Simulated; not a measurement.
YPO4 with scf.mixing.algorithm, scf.mixing.beta, scf.algorithm changed

All numbers are calculated (r2SCAN, no spin polarisation, no spin-orbit coupling; PAW set soft_2, 500 eV, k-mesh 6×6×6), not measured. These are the settings of the reference run.

Cell:

```yaml
crystal:
  lattice:
    - [-3.45223, 3.45223, 3.01240]
    - [3.45223, -3.45223, 3.01240]
    - [3.45223, 3.45223, -3.01240]
  atoms:
    - { symbol: Y, position: [0.00000, 0.00000, 0.00000] }
    - { symbol: Y, position: [0.75000, 0.25000, 0.50000] }
    - { symbol: P, position: [0.25000, 0.75000, 0.50000] }
    - { symbol: P, position: [0.50000, 0.50000, 0.00000] }
    - { symbol: O, position: [0.16606, 0.34071, 0.82535] }
    - { symbol: O, position: [0.09071, 0.76535, 0.67465] }
    - { symbol: O, position: [0.09071, 0.41606, 0.32535] }
    - { symbol: O, position: [0.51535, 0.34071, 0.17465] }
    - { symbol: O, position: [0.65929, 0.48465, 0.82535] }
    - { symbol: O, position: [0.58394, 0.90929, 0.67465] }
    - { symbol: O, position: [0.23465, 0.90929, 0.32535] }
    - { symbol: O, position: [0.65929, 0.83394, 0.17465] }
```

The reference run of this cell is solved again as a single point with these keys changed:

| key | reference run | changed run |
| --- | --- | --- |
| scf.mixing.algorithm | not typed | broyden |
| scf.mixing.beta | not typed | 0.05 |
| scf.algorithm | not typed | density_mixing |

Question: Does this change matter?

Answer: 

| quantity | reference run | changed run |
| --- | --- | --- |
| energy, changed less reference (meV an atom) | 0 | 0.0 |
| pressure (GPa) | 0.0 | 0.0 |
| largest force (eV/Å) | 0.01 | 0.01 |
| gap on the mesh (eV) | 6.59 | 6.59 |

The results hardly move, so these settings together matter little here, or the typed value is the one that the program takes anyway. It took 15 iterations.

Caveats: a single point, atoms not relaxed again; semilocal functionals make gaps too small and can close them.

Run times: of two timed runs behind this (inputs of 12 atoms), the shorter took 5.8 s of wall time and the longer 21 s, on 8 threads of Arm Neoverse V1. Of these: r2SCAN cell relaxation, 21 s. Launch command: `dft run input.yaml --threads 8 --pin off --max-ram 14336MiB --backend cpu --events-out ev --progress --plain --runs-dir out`. The hosts were shared with other jobs. The program was a development build.
